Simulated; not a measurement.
HgS, space group P3_221, a short molecular-dynamics run

Run with the Python package of the program (0.2.0).

The script reads `hgs.extxyz`:
```text
6
Lattice="4.145 0.0 0.0 -2.0725 3.5896753 0.0 0.0 0.0 9.496" Properties=species:S:1:pos:R:3 pbc="T T T"
Hg    2.98357100    0.00000000    6.33066667
Hg   -1.49178550    2.58384828    3.16533333
Hg    0.58071450    1.00582702    0.00000000
S     2.02649050    0.00000000    1.58266667
S    -1.01324525    1.75499225    7.91333333
S     1.05925475    1.83468305    4.74800000
```

Script `md_hgs.py`:
```python
# -*- coding: utf-8 -*-
"""Short molecular dynamics of HgS."""

import json

import dft as az
import numpy as np


def main():
    system = az.Crystal.from_extxyz("hgs.extxyz")

    # a small cell and a short run: a test of the set-up, no statistics
    base = (
        system.calculation()
        .scf(max_iterations=150)
        .basis(24 * az.Ry)
        .kpoints(1, 1, 1)
        .occupations("fixed")
        .functional("pbesol", dispersion="d3bj")
        .md("langevin", timestep=8.0 * az.fs, steps=10, temperature=800, friction=0.005, initial_velocities="maxwell_boltzmann", seed=632)
    )
    res = base.run(events_out="stream.ndjson")
    with open("stream.ndjson") as stream:
        events = [json.loads(line) for line in stream]
    steps = [e["data"] for e in events if e["event"] == "md_step"]
    r = res.report

    print(" step   t (fs)     E_pot (eV)   E_kin (eV)    T (K)")
    for s in steps[::1]:
        print(f"{s['step']:5d} {s['time_fs']:8.1f} {s['lagrangian_ev']:14.4f} {s['e_kin_ev']:12.4f} {s['temperature_k']:8.1f}")

    temperature = np.array([s["temperature_k"] for s in steps])
    print(f"mean temperature of the second half {temperature[len(steps) // 2 :].mean():.1f} K")

    with open("trajectory.xyz", "w") as handle:
        for s in steps[::5]:
            handle.write(f"{len(s['positions_ang'])}\nt = {s['time_fs']} fs\n")
            for site, xyz in zip(res.lattice.sites, s["positions_ang"]):
                handle.write("{} {:.4f} {:.4f} {:.4f}\n".format(site.symbol, *xyz))

    track = np.array([s["positions_ang"] for s in steps])
    names = np.array([site.symbol for site in res.lattice.sites])
    for name in sorted(set(names)):
        msd = ((track[:, names == name] - track[0, names == name]) ** 2).sum(axis=2).mean(axis=1)
        print(f"mean square displacement of {name} (A^2):", np.round(msd[:: max(len(msd) // 6, 1)], 4))


if __name__ == "__main__":
    main()
```

```console
$ python md_hgs.py
DeckWarning: md: disabling space-group detection — thermal motion breaks the input geometry's symmetry, so no spatial operation reduces the k-mesh or symmetrises the density; time reversal is kept, so that k and −k are solved as one point where they differ and the mesh holds both, and exact exchange and, on two spinor components, a DFT+U term hold to it where the run has them: on two components no moment then forms, and a state that bears one, which a typed moment (crystal.atoms[].spin; refused [...]
DeckWarning: basis.ecutwfc = 326.536634951856 eV is below the records' recommended 420 eV, and the density's cutoff is lower with it unless basis.ecutrho_ratio is high enough to keep the records' density cutoff: compare with a run at a higher cutoff
 step   t (fs)     E_pot (eV)   E_kin (eV)    T (K)
    0      0.0    -43652.4110       0.5170    666.7
    1      8.0    -43652.3622       0.4837    623.6
    2     16.0    -43652.2468       0.3131    403.7
    3     24.0    -43652.2109       0.2104    271.2
    4     32.0    -43652.2691       0.3410    439.6
    5     40.0    -43652.3369       0.5061    652.5
    6     48.0    -43652.3419       0.4915    633.7
    7     56.0    -43652.2978       0.5068    653.5
    8     64.0    -43652.2624       0.5225    673.7
    9     72.0    -43652.2741       0.4047    521.9
   10     80.0    -43652.3196       0.3975    512.5
mean temperature of the second half 608.0 K
mean square displacement of Hg (A^2): [0.     0.0005 0.0015 0.0026 0.004  0.0058 0.0079 0.0104 0.0146 0.0208
 0.028 ]
mean square displacement of S (A^2): [0.     0.0037 0.0133 0.0231 0.0301 0.0377 0.0499 0.0671 0.0839 0.0919
 0.0889]
```
(Warnings from the package without file and line, shortened.)

`trajectory.xyz`, as written:
```text
6
t = 0.0 fs
Hg 2.9836 0.0000 6.3307
Hg -1.4918 2.5838 3.1653
Hg 0.5807 1.0058 0.0000
S 2.0265 0.0000 1.5827
S -1.0132 1.7550 7.9133
S 1.0593 1.8347 4.7480
6
t = 40.0 fs
Hg 2.9660 -0.0682 6.3217
Hg -1.5223 2.6881 3.1857
Hg 0.5743 1.0177 -0.0083
S 2.1336 0.1108 1.6293
S -1.2199 1.7024 7.9896
S 1.1687 1.6801 4.7345
6
t = 80.0 fs
Hg 2.9908 -0.1723 6.3000
Hg -1.5702 2.7850 3.2024
Hg 0.5078 1.0118 -0.0019
S 1.8767 0.2060 1.7153
S -1.3081 1.6766 7.7265
S 1.2708 1.7277 4.7443
```

Reading the output:
- These settings explore the input space; cutoff and mesh may be short of convergence.
- The cutoff lies under the one recommended for these potentials.
- Energy and stress may still move on a finer k-point mesh.
- Spin-orbit coupling, which matters for elements this heavy, is left out.
- The structure is a deposited one; some such entries were measured under pressure or heat, so a shift against it needn't be the functional's error alone.
- A small cell, a coarse mesh and a very short run: it shows the set-up and gives no equilibrium averages.
- Hardware and time: 6.1 s on 1 thread of Arm Neoverse V2, on a shared host, peak memory 0.36 GiB.

(A comment or docstring line of the script was reworded after the run, the code is as it ran; lines on the test bed's own set-up are left out of the output.)
